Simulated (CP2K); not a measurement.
CaO2:

```
Ca O
1.0
     4.08084    0.00000    0.00000
     1.44413    3.81677    0.00000
    -2.76249   -1.90839    2.31948
Ca O
1 2
Direct
  0.50000 0.50000 0.00000
  0.11205 0.11205 0.00000
  0.88795 0.88795 0.00000
```

The cell comes from a database or a generator and needn't be the stable form of this composition.

```yaml
Program: CP2K 2026.2
Task: single point
Functional: PBE
Potentials_or_basis: POTENTIAL_UZH Ca GTH-PBE-q10, O GTH-PBE-q6; TZVP-MOLOPT-PBE-GTH basis
Density_cutoff: 8163 eV
k_mesh: 11 × 11 × 11
Occupations: fermi-dirac, width 0.05 eV
Spin: no spin polarisation
```

On this cell: pressure 4.2 GPa; largest force 0.323 eV/Å; band gap on the k mesh 2.92 eV, indirect (least direct gap 3.08 eV).

The same run follows on a disturbed copy (atoms moved at random, drawn with an rms of 0.05 Å):

```
CELL_PARAMETERS angstrom
4.08084 0.00000 0.00000
1.44413 3.81677 0.00000
-2.76249 -1.90839 2.31948
ATOMIC_POSITIONS crystal
Ca 0.51393 0.49500 0.00514
O 0.11289 0.10862 0.99452
O 0.89507 0.88616 0.01294
```

Problem. What does the disturbed cell give?

Solution. The energy moves by +1.8 meV/atom; pressure 2.8 GPa; largest force 0.520 eV/Å; band gap on the k mesh 2.62 eV, indirect (least direct gap 2.75 eV).

Forces in eV/Å, atoms in the order of the input:
```
Ca  -0.099  0.084 -0.022
O   -0.360 -0.327  0.006
O    0.458  0.245  0.018
```

Stress tensor (GPa, compression positive):
```
 1.99 -1.26  0.17
-1.26  2.78  0.13
 0.17  0.13  3.68
```

Caveats: an odd mesh through Γ misses points on the zone boundary, where band edges often lie; the basis of atomic orbitals isn't converged, which shifts pressures, moduli and gaps.

Timing: of two timed runs behind this (PBE single point; inputs of 3 atoms), the shorter took 72 s of wall time and the longer 1.8 min, on one thread of Arm Neoverse V2. Launch command: `OMP_NUM_THREADS=1 cp2k.psmp -i cao2_scf.inp -o cao2_scf.out`. The hosts were shared with other jobs, which can slow a run.
